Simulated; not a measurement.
ZrO2:

```
Zr O
1.0
     5.42060    0.00000    0.00000
    -1.93807    5.06841    0.00000
    -1.70992   -2.48582    4.88659
Zr O
3 6
Direct
  0.50000 0.00000 0.00000
  0.68254 0.81711 0.49966
  0.31746 0.18289 0.50034
  0.32644 0.82661 0.23045
  0.87397 0.03165 0.28554
  0.46460 0.62533 0.71211
  0.12603 0.96835 0.71446
  0.53540 0.37467 0.28789
  0.67356 0.17339 0.76955
```

The cell comes from a database or a generator and needn't be the stable form of this composition.

Base run:

* Program: an electronic-structure code
* Functional: PBE
* Potentials or basis: built-in PAW
* Cutoff: 250 eV
* Density cutoff: 1000 eV
* k mesh: 6 × 6 × 6
* Occupations: fermi-dirac, width 0.05 eV
* Spin: no spin polarisation

Its results: band gap on the k mesh 4.06 eV, indirect (least direct gap 4.43 eV); pressure -1.6 GPa; largest force 0.119 eV/Å.

Task: The run is repeated on the same cell with these changes: cutoff from 250 eV to 420 eV (not typed: the program's choice for these potentials); k mesh from 6 × 6 × 6 to 10 × 10 × 10. What comes out?

Result: Band gap on the k mesh 4.07 eV, indirect (least direct gap 4.45 eV); pressure 2.4 GPa; largest force 0.163 eV/Å.

Caveats: the pressure holds a Pulay correction of +58.3 GPa for the finite cutoff (some runs); the cutoff lies under the one recommended for these potentials (some runs).

A k mesh can miss the band edges.

Of two timed runs behind this (PBE single point; inputs of 9 atoms), the shorter took 5 s of wall time and the longer 48 s, on 4 threads of Arm Neoverse V1. Launch command: `dft run input.yaml --threads 4 --pin off --max-ram 11264MiB --backend cpu --events-out ev --progress --plain --runs-dir out`. The hosts were shared, and the program was a development build.
